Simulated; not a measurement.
## CdTe: equation of state with LDA

Crystal: CdTe.

```
CELL_PARAMETERS angstrom
4.63327 0.00000 0.00000
-2.31663 4.01253 0.00000
0.00000 0.00000 7.60243
ATOMIC_POSITIONS crystal
Te 0.66667 0.33333 0.87464
Te 0.33333 0.66667 0.37464
Cd 0.66667 0.33333 0.50036
Cd 0.33333 0.66667 0.00036
```

Measurements of this composition are mostly on another form, of space group No. 216.

```
Program             : unnamed code
Task                : equation of state
Functional          : LDA
Potentials or basis : all-electron LAPW, scalar-relativistic
Basis error allowed : 0.002 eV/atom
k mesh              : 7 × 7 × 4
Occupations         : fermi-dirac, width 0.05 eV
Spin                : no spin polarisation
```

- Equilibrium volume: 32.92 Å³/atom (rough: see the caveat)
- Bulk modulus at fixed shape and positions: 46 GPa (rough)

Energy against volume, from the lowest point:
```
volume (Å³/atom)  energy (meV/atom)
          33.214               0.00
          33.921               3.73
          34.628              11.11
          35.334              21.72
          36.041              35.17
          36.748              51.12
          37.454              69.29
```

All runs of the series together: 4.5 min on 2 threads of Arm Neoverse V1, with other jobs on the host.

Caveat: the minimum lies near or beyond the end of the volumes run; the cell was scaled at fixed shape and fractional positions, which overstates the stiffness of a crystal with free parameters, most of all of layers and chains. The run has no spin-orbit coupling, so splittings on Te are missing.
